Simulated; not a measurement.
BaScO2F (P4/mmm) from a database structure, relaxed with r2SCAN. It is tetragonal, P4/mmm (No. 123); a = 4.164 Å, c = 4.161 Å in the conventional setting, 14.43 Å³ an atom. Ba is surrounded by 8 O at 2.94 Å and 4 F at 2.94 Å; Sc is surrounded by 2 F at 2.08 Å and 4 O at 2.08 Å; O is surrounded by 2 Sc at 2.08 Å and 4 Ba at 2.94 Å; F is surrounded by 2 Sc at 2.08 Å and 4 Ba at 2.94 Å.

The axes x, y and z are those of this cell:
```
Ba Sc O F
1.0
     4.16356    0.00000    0.00000
     0.00000    4.16356    0.00000
     0.00000    0.00000    4.16123
Ba Sc O F
1 1 2 1
Cartesian
  2.0818 2.0818 2.0806
  0.0000 0.0000 0.0000
  2.0818 0.0000 0.0000
  0.0000 2.0818 0.0000
  0.0000 0.0000 2.0806
```

Unstrained: With PBE the valence top lies at A and the conduction bottom at Γ, 3.143 eV higher; the smallest vertical gap, at Γ, is 3.494 eV. The r2SCAN gap is indirect, 3.621 eV (A to Γ), below the direct gap of 3.993 eV at Γ. With HSE06 the valence top lies at A and the conduction bottom at Γ, 4.835 eV higher; the smallest vertical gap, at Γ, is 5.249 eV. Meshes: PBE 6×6×6, r2SCAN 6×6×6, HSE06 4×4×4. Strains are changes of length per length, and xy shears are angles. After each strain the atoms were relaxed again with r2SCAN in this cell and within any symmetry left, so distortions that break it or need a larger cell weren't tested; points keep the names that they have in the unstrained zone. Spin-unpolarised throughout; all numbers are computed.

Q: Estimate what isotropic +5.19 % on every length does to the gap.

A: PBE: the gap goes from 3.143 to 2.761 eV (-0.382 eV). r2SCAN: the gap goes from 3.621 to 3.197 eV (-0.424 eV). HSE06: the gap goes from 4.835 to 4.403 eV (-0.432 eV). The r2SCAN energy rises by 118.1 meV an atom.

Q: Estimate what isotropic +4.23 % on every length does to the gap.

A: PBE: the gap goes from 3.143 to 2.834 eV (-0.309 eV). r2SCAN: the gap goes from 3.621 to 3.278 eV (-0.343 eV). HSE06: the gap goes from 4.835 to 4.486 eV (-0.349 eV). The r2SCAN energy rises by 81.0 meV an atom.

Q: Estimate what xy shear, engineering strain (angle) -0.59 % does to the gap.

A: PBE: the gap goes from 3.143 to 3.125 eV (-0.018 eV). r2SCAN: the gap goes from 3.621 to 3.603 eV (-0.018 eV). HSE06: the gap goes from 4.835 to 4.815 eV (-0.020 eV). The r2SCAN energy rises by 0.1 meV an atom.

Spin-orbit coupling is left out.

The meshes of the hybrids are coarse, so their gaps aren't converged to the digits shown.

Wall times with 5 atoms in the input: PBE single point (4 runs), 2.7 to 3.1 s each; r2SCAN single point (4 runs), 4.8 to 6.4 s each; HSE06 single point (4 runs), 44 to 51 s each. They ran on 4 threads of Arm Neoverse V1. Launch command: `dft run input.yaml --threads 4 --pin off --max-ram 4608MiB --backend cpu --events-out ev --progress --plain --runs-dir out`. Each time covers all that its run computed. The hosts were shared, and the program was a development build.
